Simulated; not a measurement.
**SiO₂ — quadrupolar parameters**

The cell is a Materials Project structure (computed, not necessarily an observed phase), atoms as given.

```xyz
12
Lattice="8.2771 0.0000 0.0000 0.0000 4.4043 2.4810 0.0000 -4.4043 2.4810" Properties=species:S:1:pos:R:3 pbc="T T T"
Si    7.7583   -1.4465    2.4589
Si    3.6198    1.4465    2.4589
Si    4.6573   -1.4465    2.4589
Si    0.5187    1.4465    2.4589
O     0.0000    0.0000    1.9679
O     4.4971    1.9088    3.7283
O     2.0693    1.3758    2.8908
O     3.7800   -1.9088    3.7283
O     6.2078   -1.3758    2.8908
O     0.3586   -1.9088    3.7283
O     4.1385    0.0000    1.9679
O     7.9185    1.9088    3.7283
```

Atoms are numbered from 1 in the order listed; like atoms form one site, named after its first atom.

Computed with an electronic-structure code: DFT, PBE, plane waves and PAW (field gradients read without the response of the frozen cores, which leaves them typically 4 to 6 % off), scalar-relativistic, 420 eV cutoff, Γ-centred 3×6×6 k-points, Fermi–Dirac smearing 0.02 eV.

C_Q = eQV_zz/h, which is 24.18 MHz for Q = 1 b and V_zz = 10²¹ V/m²; η = (V_xx − V_yy)/V_zz. Directions are in the Cartesian axes of the cell vectors above, for the atom listed; none is given where the gradient is under 0.02 or η is above 0.95.

Question: Give the quadrupolar parameters of the distinct sites.

Answer: 

| site | first atom | first shell | V_zz (10²¹ V/m²) | η | direction of V_zz (x, y, z) |
| --- | --- | --- | --- | --- | --- |
| Si | 1 | 4 O at 1.61 Å | -0.085 | 0.07 | -0.67 0.71 -0.23 |
| O5 | 5 | 2 Si at 1.61 Å, angle 145° | 9.48 | 0.18 | 0.34 0.94 0.00 |
| O6 | 6 | 2 Si at 1.61 Å, angle 147° | 9.63 | 0.16 | 0.34 0.49 0.80 |
| O7 | 7 | 2 Si at 1.61 Å, angle 148° | 9.69 | 0.13 | 1.00 0.00 0.00 |

At O5, O6 and O7 V_zz runs parallel to the line that joins its two neighbours (within 1°) in each case.

At this cell the principal stresses reach 5 GPa in size with PBE, which can matter for small gradients. The largest force is 0.3 eV/Å, so the atoms aren't at the calculated equilibrium and relaxing them would move these values.

Time and hardware: the run behind this (12 atoms in its input) took 15 s (wall time) on one thread of Intel Xeon Platinum 8488C (Sapphire Rapids), with a peak memory of 0.51 GiB. The command was `dft run input.yaml --threads 1 --pin off --max-ram 3072MiB --backend cpu --events-out ev --progress --plain --runs-dir out`. The host was shared, and the program was a development build.
